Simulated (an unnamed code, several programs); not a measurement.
InGaCu2Te4 (I-4) from a database of computed structures, relaxed with PBE in the unnamed code (plane waves, PAW): the symmetry is I-4 (No. 82, tetragonal); conventional cell a = 6.193 Å, c = 12.414 Å, 29.75 Å³ an atom. In has 4 Te at 2.85 Å; Ga has 4 Te at 2.70 Å; Cu has 4 Te at 2.61 Å; Cu has 4 Te at 2.59 Å; Te has 2 Cu at 2.59–2.61 Å and 1 Ga at 2.70 Å and 1 In at 2.85 Å. The cell was then scaled with its shape and fractional coordinates held, which makes it stiffer than a relaxed compression. No spin polarisation and no zero-point or thermal motion.

```
V (Å³/atom)  E (meV/atom)
     27.969         17.04
     29.754          0.00
     30.646          3.55
     31.539         13.36
```

(1) Pass a cubic E = c₀ + c₁u + c₂u² + c₃u³, with u = V − 29.977 Å³, through these points.

(2) Where is the minimum, and what bulk modulus follows?

(3) Predict the energy and the pressure at the withheld volume, 28.861 Å³.

Results:

(1) c₀ = 0.23, c₁ = +2.056, c₂ = 4.559, c₃ = -0.3160 (meV and Å³).

(2) dE/du = 0 at u = -0.220, so V₀ = 29.76 Å³. B = V₀ d²E/dV² = 29.76 × (2c₂ + 6c₃u) = 29.76 × 9.536 = 284 meV/Å³, and 1 meV/Å³ is 0.16022 GPa: 45 GPa. A third-order Birch-Murnaghan fit to all five points gives 29.75 Å³ and 45 GPa.

(3) With u = -1.116: E ≈ 4.05 meV and P = −dE/dV ≈ +1.49 GPa. The run gives 3.99 meV and, from its stress, +1.48 GPa.

Run times: 5 of the runs behind this (PBE single point; inputs of 8 atoms) needed 38 to 49 s of wall time each (median 40 s), on 2 threads of Arm Neoverse V2. Launch command: `dft run input.yaml --threads 2 --pin off --max-ram 3686MiB --backend cpu --events-out ev --progress --plain --runs-dir out`. The hosts were shared, and the unnamed code was a development build.
